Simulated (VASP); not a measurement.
# H (P1) in VASP: notebook

One crystal, H, is run at these levels: PBE+TS-HI, PBE+D4; tasks: density of states, equation of state.

Program: VASP 6.6.1. These are calculated values, not measurements. Logs are shortened: lines on timing, memory, paths and dates and some standing lists are left out, and cuts for length are marked.

## 1. The structure

The typed cell holds 4 atoms: a = 3.156 Å, b = 3.156 Å, c = 4.784 Å, α = 90.00°, β = 90.00°, γ = 98.58°.

## 2. Density of states, PBE+TS-HI (all atoms moved at random, sigma 0.4 Å a component; volume scaled by 1.04)

The input, POSCAR:

```
H
1.0
   -1.7137940552      1.7137940552      2.0855622805
    1.7137940552     -1.7137940552      2.0855622805
    3.4275881103      3.4275881103      0.0000000000
H
4
Direct
    0.9518986500      0.9917706900      0.9055627000
    0.3909380200      0.4356155900      0.5747881400
    0.0731228000      0.0841682000      0.0037694300
    0.5840405300      0.4884455200      0.5158797300
```

The input, INCAR.step1:

```
PREC = Accurate ; ENCUT = 520
EDIFF = 1E-6 ; ISMEAR = 0
SIGMA = 0.05 ; LREAL = F
LASPH = T ; NELM = 100
ALGO = Normal ; ISIF = 2
LWAVE = F ; LCHARG = T
GGA = PE ; IVDW = 21
```

The input, KPOINTS.step1:

```
regular mesh
0
Gamma
  9 9 6
```

The input, INCAR.step2:

```
PREC = Accurate ; ENCUT = 520
EDIFF = 1E-6 ; ISMEAR = -5
SIGMA = 0.05 ; LREAL = F
LASPH = T ; NELM = 100
ALGO = Normal ; ISIF = 2
LWAVE = F ; LCHARG = F
GGA = PE ; IVDW = 21
LORBIT = 11 ; NEDOS = 2001
ICHARG = 11
```

The input, KPOINTS.step2:

```
regular mesh
0
Gamma
  14 14 9
```

Potentials or basis: VASP PAW PBE potentials, release 64 (H).

Started as:

```
> cat potpaw_PBE.64/H/POTCAR > POTCAR
> cp INCAR.step1 INCAR
> cp KPOINTS.step1 KPOINTS
> mpirun -np 1 vasp_std > vasp.out
> cp INCAR.step2 INCAR
> cp KPOINTS.step2 KPOINTS
> mpirun -np 1 vasp_std > vasp.out
```

OUTCAR:

```text
PREC = Accurate
   ENCUT = 520
   EDIFF = 1E-6
   ISMEAR = -5
   LREAL = F
   LASPH = T
   NELM = 100
   ISIF = 2
   GGA = PE
   IVDW = 21
   LORBIT = 11
   ICHARG = 11
  IVDW =  21

 ion  position               nearest neighbor table
   1  0.952  0.992  0.906-   3 0.66
   2  0.391  0.436  0.575-   4 0.68
   3  0.073  0.084  0.004-   1 0.66
   4  0.584  0.488  0.516-   2 0.68

  LATTYP: Found a base centered orthorhombic cell.
 ALAT       =     4.1711245610
 B/A-ratio  =     1.1621186376
 C/A-ratio  =     1.1621186375

  Lattice vectors:

 A1 = (  -1.7137940552,   1.7137940552,   2.0855622805)
 A2 = (   1.7137940552,  -1.7137940552,   2.0855622805)
 A3 = (   3.4275881103,   3.4275881103,   0.0000000000)

Analysis of symmetry for initial positions (statically):
=====================================================================
 Subroutine PRICEL returns:
 Original cell was already a primitive cell.

 Routine SETGRP: Setting up the symmetry group for a
 base centered orthorhombic supercell.

 Subroutine GETGRP returns: Found  1 space group operations
 (whereof  1 operations were pure point group operations)
 out of a pool of  8 trial point group operations.

The static configuration has the point symmetry C_1 .

Analysis of symmetry for dynamics (positions and initial velocities):
=====================================================================
 Subroutine PRICEL returns:
 Original cell was already a primitive cell.

 Routine SETGRP: Setting up the symmetry group for a
 base centered orthorhombic supercell.

 Subroutine GETGRP returns: Found  1 space group operations
 (whereof  1 operations were pure point group operations)
 out of a pool of  8 trial point group operations.

The dynamic configuration has the point symmetry C_1 .

 Subroutine INISYM returns: Found  1 space group operations
 (whereof  1 operations are pure point group operations),
 and found     1 'primitive' translations

----------------------------------------------------------------------------------------

                                     Primitive cell

  volume of cell :      49.0039

  direct lattice vectors                    reciprocal lattice vectors
    -1.713794055  1.713794055  2.085562281    -0.145875170  0.145875170  0.239743500
     1.713794055 -1.713794055  2.085562281     0.145875170 -0.145875170  0.239743500
     3.427588110  3.427588110  0.000000000     0.145875171  0.145875171  0.000000000

  length of vectors
     3.197459953  3.197459953  4.847341592     0.316284803  0.316284803  0.206298645

  position of ions in fractional coordinates (direct lattice)
     0.951898650  0.991770690  0.905562700
     0.390938020  0.435615590  0.574788140
     0.073122800  0.084168200  0.003769430
     0.584040530  0.488445520  0.515879730

  ion indices of the primitive-cell ions
   primitive index   ion index
                 1           1
                 2           2
                 3           3
                 4           4

----------------------------------------------------------------------------------------

 KPOINTS: regular mesh

Automatic generation of k-mesh.
 Grid dimensions read from file:
 generate k-points for:   14   14    9

 Generating k-lattice:

  Cartesian coordinates                     Fractional coordinates (reciprocal lattice)
    -0.010419655  0.010419655  0.017124536     0.071428571  0.000000000  0.000000000
     0.010419655 -0.010419655  0.017124536     0.000000000  0.071428571  0.000000000
     0.016208352  0.016208352  0.000000000     0.000000000  0.000000000  0.111111111

  Length of vectors
     0.022591772  0.022591772  0.022922072

  Shift w.r.t. Gamma in fractional coordinates (k-lattice)
     0.000000000  0.000000000  0.000000000

 TETIRR: Found   5292 inequivalent tetrahedra from    10584

 Subroutine IBZKPT returns following result:
 ===========================================

 Found    884 irreducible k-points:

 Following reciprocal coordinates:
            Coordinates               Weight
  0.000000  0.000000  0.000000      1.000000
  0.071429  0.000000  0.000000      2.000000
  0.000000  0.071429  0.000000      2.000000
  0.142857 -0.000000  0.000000      2.000000
 -0.000000  0.142857  0.000000      2.000000
  0.214286 -0.000000  0.000000      2.000000
[... 16 lines left out ...]
  0.357143  0.071429  0.000000      2.000000
  0.071429  0.357143  0.000000      2.000000
 [... further k-points ...]
   k-points           NKPTS =    884   k-points in BZ     NKDIM =    884   number of bands    NBANDS=      6
   number of dos      NEDOS =   2001   number of ions     NIONS =      4
   total plane-waves  NPLWV =  20736
   dimension x,y,z NGX =    24 NGY =   24 NGZ =   36
   dimension x,y,z NGXF=    48 NGYF=   48 NGZF=   72
   ions per type =               4
   NGX,Y,Z   is equivalent  to a cutoff of  12.48, 12.48, 12.35 a.u.
   NGXF,Y,Z  is equivalent  to a cutoff of  24.96, 24.96, 24.69 a.u.
 SYSTEM =  unknown system
   PREC   = accura    normal or accurate (medium, high low for compatibility)
   ISTART =      0    job   : 0-new  1-cont  2-samecut
   ICHARG =     11    charge: 1-file 2-atom 10-const
   ISPIN  =      1    spin polarized calculation?
   LNONCOLLINEAR =      F non collinear calculations
   LSORBIT =      F    spin-orbit coupling
   LASPH  =      T    aspherical Exc in radial PAW
   ENCUT  =  520.0 eV  38.22 Ry    6.18 a.u.   5.95  5.95  9.01*2*pi/ulx,y,z
   NELM   =    100;   NELMIN=  2; NELMDL=  0     # of ELM steps
   EDIFF  = 0.1E-05   stopping-criterion for ELM
   LREAL  =      F    real-space projection
   EDIFFG = 0.1E-04   stopping-criterion for IOM
   NSW    =      0    number of steps for IOM
   IBRION =     -1    ionic relax: 0-MD 1-quasi-New 2-CG
   NFREE  =      0    steps in history (QN), initial steepest desc. (CG)
   ISIF   =      2    stress and relaxation
   ISYM   =      2    0-nonsym 1-usesym 2-fastsym
   POTIM  = 0.5000    time-step for ionic-motion
   TEBEG  =    0.0;   TEEND  =   0.0 temperature during run
   PSTRESS=    0.0 pullay stress
   NELECT =       4.0000    total number of electrons
   NUPDOWN=      -1.0000    fix difference up-down
   EMIN   =  10.00;   EMAX   =-10.00  energy-range for DOS
   EFERMI =   0.00;   METHOD = LEGACY
   ISMEAR =    -5;   SIGMA  =   0.05  broadening in eV -4-tet -1-fermi 0-gaus
   EFERMI_NEDOS =   21; number of points for ismear=-14 and -15
   IALGO  =     38    algorithm
   IMIX   =      4    mixing-type and parameters
     AMIX     =   0.40;   BMIX     =  1.00
     AMIX_MAG =   1.60;   BMIX_MAG =  1.00
  volume/ion in A,a.u.               =      12.25        82.67
  Fermi-wavevector in a.u.,A,eV,Ry     =   0.710152  1.341993  6.861635  0.504316
  Thomas-Fermi vector in A             =   1.796923
   LORBIT       =     11    0 simple, 1 ext, 2 COOP (PROOUT), +10 PAW based schemes
   GGA     = PE    functional components
   LHFCALC =     F    Hartree Fock is set to
   AEXX    =    0.0000 exact exchange contribution
   IVDW    =    21    specifies the selected vdW correction
   LEPSILON=     F    determine dielectric tensor
   LRPA    =     F    only Hartree local field effects (RPA)
 non-spin polarized calculation
 Fermi weights with tetrahedron method with Bloechl corrections
  energy-cutoff  :      520.00
  volume of cell :       49.00
 maximum number of plane-waves:      1337

 number of electron       4.0000000 magnetization

 Free energy of the ion-electron system (eV)
  ---------------------------------------------------
  ext. energy  EPLUGINS =         0.00000000
  ---------------------------------------------------
  free energy    TOTEN  =       -13.25953451 eV

  energy without entropy =      -13.25953451  energy(sigma->0) =      -13.25953451

 E-fermi :  -8.7895     XC(G=0):  -5.1145

 val. band max:       -8.7929001641   @ k =   0.5000   0.5000   0.0000
 cond. band min:       0.5099576579   @ k =   0.5000  -0.0000   0.4444
 fundamental gap:      9.3028578221
 Fermi energy:        -8.7894500930

 k-point     1 :       0.0000    0.0000    0.0000
  band No.  band energies     occupation
      1     -10.9067      2.00000
      2      -9.1044      2.00000
      3       1.7147      0.00000
      4       5.0309      0.00000
      5       6.6416      0.00000
      6       7.6534      0.00000

 k-point     2 :       0.0714    0.0000    0.0000
  band No.  band energies     occupation
      1     -10.8662      2.00000
      2      -9.0974      2.00000
      3       1.7779      0.00000
      4       4.8651      0.00000
      5       5.9838      0.00000
      6       8.1216      0.00000
[... 181 lines left out ...]
 k-point    23 :       0.3571    0.0714    0.0000
  band No.  band energies     occupation
      1      -9.9662      2.00000
      2      -9.1724      2.00000
      3       1.8557      0.00000
      4       2.6561      0.00000
      5       4.2101      0.00000
      6       7.3896      0.00000

 k-point    24 :       0.0714    0.3571    0.0000
  band No.  band energies     occupation
      1     -10.0389      2.00000
      2      -9.2030      2.00000
      3       2.3734      0.00000
      4       3.4377      0.00000
      5       4.2169      0.00000
      6       6.6576      0.00000

 [... further k-points ...]

------------------------ aborting loop because EDIFF is reached ----------------------------------------

  Hirshfeld charges:
            ion         q(e)
   ------------------------------
      1     H          -0.001
      2     H           0.001
      3     H           0.000
      4     H           0.001

  Tkatchenko/Scheffler method for vdW energy calculation

  Number of pair interactions contributing to vdW energy:  106602

  Edisp (eV):   -0.06722

  FORCE on cell =-STRESS in cart. coord.  units (eV):
  Direction    XX          YY          ZZ          XY          YZ          ZX
  --------------------------------------------------------------------------------------
  -------------------------------------------------------------------------------------
  Total       1.41032     0.98667     2.56066     0.71546     1.22307    -0.21751
  in kB      46.11017    32.25907    83.72070    23.39199    39.98823    -7.11160
  external pressure =       54.03 kB  Pullay stress =        0.00 kB

 VOLUME and BASIS-vectors are now :
 -----------------------------------------------------------------------------
  energy-cutoff  :      520.00
  volume of cell :       49.00
      direct lattice vectors                 reciprocal lattice vectors
    -1.713794055  1.713794055  2.085562281    -0.145875170  0.145875170  0.239743500
     1.713794055 -1.713794055  2.085562281     0.145875170 -0.145875170  0.239743500
     3.427588110  3.427588110  0.000000000     0.145875171  0.145875171  0.000000000

 POSITION                                       TOTAL-FORCE (eV/Angst)
 -----------------------------------------------------------------------------------
      3.17223      3.03556      4.05364        -1.928915     -2.610004     -3.071894
      2.04671      1.89357      1.72383         2.010213     -0.182960     -2.330015
      0.03185     -0.00601      0.32804         1.979739      2.662283      3.037379
      1.60439      1.93205      2.23674        -2.061037      0.130682      2.364530
 -----------------------------------------------------------------------------------
    total drift:                                0.000424      0.000313     -0.000160

  FREE ENERGIE OF THE ION-ELECTRON SYSTEM (eV)
  ---------------------------------------------------
  free  energy   TOTEN  =       -13.3267567841 eV

  energy  without entropy=      -13.3267567841  energy(sigma->0) =      -13.32675678

 total charge

# of ion       s       p       d       tot
------------------------------------------
    1        0.683   0.048   0.000   0.731
    2        0.663   0.042   0.000   0.705
    3        0.683   0.048   0.000   0.731
    4        0.665   0.042   0.000   0.707
--------------------------------------------------
tot          2.693   0.180   0.000   2.874
```

It took 99 s on 1 thread of Intel Xeon Platinum 8259CL at 2.50GHz (Skylake/Cascade Lake), shared host; peak memory 0.31 GiB.

What came out:

| Quantity | Value |
| --- | --- |
| Valence electrons inside the program's atomic spheres | H 0.73, 0.70, 0.71 |
| Dispersion energy per atom | -0.017 eV |

States per cell in windows of 1 eV (zero at the valence-band top; states under -3 eV left out):
| from (eV) | total | H3_s | H1_s | H4_s | H2_s | H1_p | H3_p |
| --- | --- | --- | --- | --- | --- | --- | --- |
| -3.0 | 0.02 | 0.00 | 0.00 | 0.00 | 0.00 | 0.00 | 0.00 |
| -2.0 | 1.05 | 0.17 | 0.18 | 0.15 | 0.15 | 0.01 | 0.01 |
| -1.0 | 2.93 | 0.51 | 0.50 | 0.52 | 0.51 | 0.04 | 0.04 |
| 0.0 | 0.00 | 0.00 | 0.00 | 0.00 | 0.00 | 0.00 | 0.00 |
| 1.0 | 0.00 | 0.00 | 0.00 | 0.00 | 0.00 | 0.00 | 0.00 |
| 2.0 | 0.00 | 0.00 | 0.00 | 0.00 | 0.00 | 0.00 | 0.00 |
| 3.0 | 0.00 | 0.00 | 0.00 | 0.00 | 0.00 | 0.00 | 0.00 |
| 4.0 | 0.00 | 0.00 | 0.00 | 0.00 | 0.00 | 0.00 | 0.00 |
| 5.0 | 0.00 | 0.00 | 0.00 | 0.00 | 0.00 | 0.00 | 0.00 |
| 6.0 | 0.00 | 0.00 | 0.00 | 0.00 | 0.00 | 0.00 | 0.00 |
| 7.0 | 0.00 | 0.00 | 0.00 | 0.00 | 0.00 | 0.00 | 0.00 |

## 3. Equation of state, PBE+D4

The input, run.py:

```python
from ase import Atoms
from ase.calculators.vasp import Vasp
from ase.eos import EquationOfState
from ase.io import Trajectory
from ase.units import GPa

atoms = Atoms(
    ['H', 'H', 'H', 'H'],
    cell=[[-1.69153447, 1.69153447, 2.05847399], [1.69153447, -1.69153447, 2.05847399], [3.38306894, 3.38306894, 0.0]],
    scaled_positions=[[0.95189865, 0.99177069, 0.9055627], [0.39093802, 0.43561559, 0.57478814], [0.0731228, 0.0841682, 0.00376943], [0.58404053, 0.48844552, 0.51587973]],
    pbc=True,
)
calc = Vasp(
    directory='calc',
    xc='pbe',
    pp='PBE',
    setups='minimal',
    prec='Accurate',
    encut=500,
    ediff=1e-06,
    ismear=-1,
    sigma=0.05,
    lreal=False,
    lasph=True,
    nelm=100,
    algo='Fast',
    isif=2,
    lwave=False,
    lcharg=False,
    ivdw=13,
    kpts=[9, 9, 6],
    gamma=True,
)
atoms.calc = calc
cell = atoms.cell.copy()
volumes, energies = [], []
traj = Trajectory('eos.traj', 'w')
for x in [0.94, 0.96, 0.98, 1.0, 1.02, 1.04, 1.06]:
    atoms.set_cell(cell * x ** (1 / 3), scale_atoms=True)
    volumes.append(atoms.get_volume())
    energies.append(atoms.get_potential_energy())
    traj.write(atoms)
    print(f'{x:5.2f} {volumes[-1]:12.5f} {energies[-1]:14.6f}')

v0, e0, B = EquationOfState(volumes, energies, eos='birchmurnaghan').fit()
print(f'V0 = {v0:.4f} A^3, E0 = {e0:.6f} eV, B = {B / GPa:.2f} GPa')
```

Potentials or basis: VASP PAW PBE potentials, release 64 (H).

Started as:

```
> python run.py
```

Wall time 4 min (1 thread of Intel Xeon Platinum 8259CL at 2.50GHz (Skylake/Cascade Lake), shared host); peak memory 0.18 GiB.

The run converged. Its results:

| Property | Result |
| --- | --- |
| Equilibrium volume | outside the volumes run |

Energy against volume, from the lowest point:
```csv
volume (Å³/atom),energy (meV/atom)
11.073,59.29
11.309,47.35
11.544,36.31
11.780,26.11
12.015,16.69
12.251,7.99
12.487,0.00
```
